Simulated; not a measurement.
LiAlSiH2O5 — ¹⁷O NMR of the central transition

Cell: a Materials Project structure (computed, not necessarily an observed phase).

```cif
data_LiAlSiH2O5
_symmetry_space_group_name_H-M 'Pna2_1'
_symmetry_Int_Tables_number 33
_cell_length_a 10.3792
_cell_length_b 8.2880
_cell_length_c 5.0168
_cell_angle_alpha 90.000
_cell_angle_beta 90.000
_cell_angle_gamma 90.000
loop_
_atom_site_label
_atom_site_type_symbol
_atom_site_symmetry_multiplicity
_atom_site_Wyckoff_symbol
_atom_site_fract_x
_atom_site_fract_y
_atom_site_fract_z
Li Li 4 a 0.1797 0.3207 0.7590
Al Al 4 a 0.3385 0.4240 0.2541
Si Si 4 a 0.1445 0.1287 0.2536
H13 H 4 a 0.9366 0.3419 0.7435
H17 H 4 a 0.9942 0.4771 0.5588
O21 O 4 a 0.4918 0.3443 0.2028
O25 O 4 a 0.2218 0.2864 0.1361
O29 O 4 a 0.3055 0.4654 0.5945
O33 O 4 a 0.3197 0.6075 0.0723
O37 O 4 a 0.0063 0.4205 0.7317
```

One atom of each set is listed.

Method: Kohn–Sham DFT, r2SCAN, plane waves and PAW, scalar-relativistic, 500 eV cutoff, Γ-centred 2×3×4 k-points, Fermi–Dirac smearing 0.02 eV.

¹⁷O has I = 5/2 and Q = -25.58 mb (Pyykkö 2018); at 28.2 T its Larmor frequency is ν₀ = 162.8 MHz. Only the quadrupole interaction is simulated: positions count from each site's isotropic chemical shift, and J coupling is left out, as are shift anisotropy and dipolar coupling, which fast spinning averages.

Simulated pattern of one O site (fast magic-angle spinning, Gaussian broadening 0.4 kHz):

(offset (kHz), height): (-8.758, 0), (-8.461, 2), (-8.163, 7), (-7.865, 10), (-7.568, 15), (-7.270, 20), (-6.973, 22), (-6.675, 23), (-6.378, 24), (-6.080, 25), (-5.783, 27), (-5.485, 29), (-5.188, 32), (-4.890, 39), (-4.592, 68), (-4.295, 100), (-3.997, 93), (-3.700, 91), (-3.402, 89), (-3.105, 71), (-2.807, 58), (-2.510, 51), (-2.212, 47), (-1.914, 43), (-1.617, 40), (-1.319, 37), (-1.022, 35), (-0.724, 33), (-0.427, 31), (-0.129, 21), (0.168, 4), (0.466, 0)

**Question.** Which |C_Q| and η does the pattern imply?

**Answer.** The pattern spans 8.27 kHz before broadening and its centre of gravity is at -3.65 kHz, which fixes P_Q; the places of the horns and steps fix η. That gives P_Q = 9.95 MHz, |C_Q| = 9.03 MHz and η = 0.80, the values that the calculation gives site O37 (2 H at 0.98–0.99 Å, 1 Li at 1.99 Å; also 1 H at 1.85 Å). The other sites have |C_Q| = 4.15, 4.03, 3.59, 3.55 MHz. The sign of C_Q can't be read from the pattern.

The largest force is 0.6 eV/Å, so the atoms aren't at the calculated equilibrium and relaxing them would move these values.

Hardware: 1 thread of Intel Xeon 6975P-C (Granite Rapids) (x86_64; 48 cores open to the job, memory cap 2.5 GiB, no GPU), a shared host with a load of 0.7 a core. Wall time 1.9 min, CPU time 1.9 min, peak memory 1.7 GiB.
